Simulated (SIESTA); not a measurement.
PtS:

```
Pt S
1.0
     3.49446    0.00000    0.00000
     0.00000    3.49446    0.00000
     0.00000    0.00000    6.11629
Pt S
2 2
Direct
  0.00000 0.50000 0.00000
  0.50000 0.00000 0.50000
  0.00000 0.00000 0.25000
  0.00000 0.00000 0.75000
```

The cell comes from a database or a generator and needn't be the stable form of this composition.

Base run:

- Program: SIESTA 5.4.2
- Functional: PBEsol
- Potentials or basis: PseudoDojo 0.4 standard (PBEsol files)
- Basis: DZP (energy shift 0.003 Ry; two zetas on semicore shells)
- Grid cutoff: 800 Ry
- Energy shift: 0.003 Ry
- k mesh: 8 × 8 × 5
- Occupations: fermi-dirac, width 0.05 eV
- Spin: no spin polarisation

Its results: band gap on the k mesh 0.19 eV, direct; pressure -0.9 GPa.

**Question.** After a change of settings the same cell gave: band gap on the k mesh 0.16 eV, direct; pressure -4.0 GPa. Which change was it?
A. functional from PBEsol to vdW-DF-cx; potentials or basis from PseudoDojo 0.4 standard (PBEsol files) to PseudoDojo 0.4 standard (PBE files)
B. functional from PBEsol to LDA; potentials or basis from PseudoDojo 0.4 standard (PBEsol files) to PseudoDojo 0.4 standard (LDA files)
C. functional from PBEsol to PBE; potentials or basis from PseudoDojo 0.4 standard (PBEsol files) to PseudoDojo 0.4 standard (PBE files)
D. functional from PBEsol to AM05

**Answer.** B.

Caveats: short orbitals over semicore shells can move pressures by several GPa; spin-orbit coupling is left out, which moves the levels of the heavy elements; the basis of atomic orbitals isn't converged, which shifts pressures, moduli and gaps.

Run times: 6 timed runs behind this (inputs of 4 atoms) needed 48 to 89 s of wall time each (median 54 s), on one thread of Arm Neoverse V1 or Arm Neoverse V2. For example: LDA band structure, 48 s; PBEsol band structure, 50 s; AM05 band structure, 55 s; PBE single point, 60 s; vdW-DF-cx band structure, 89 s. Launch command of the longest: `siesta < PtS.fdf > PtS.out 2>&1`. This isn't a like-for-like benchmark. The hosts were shared with other jobs, which can slow a run.
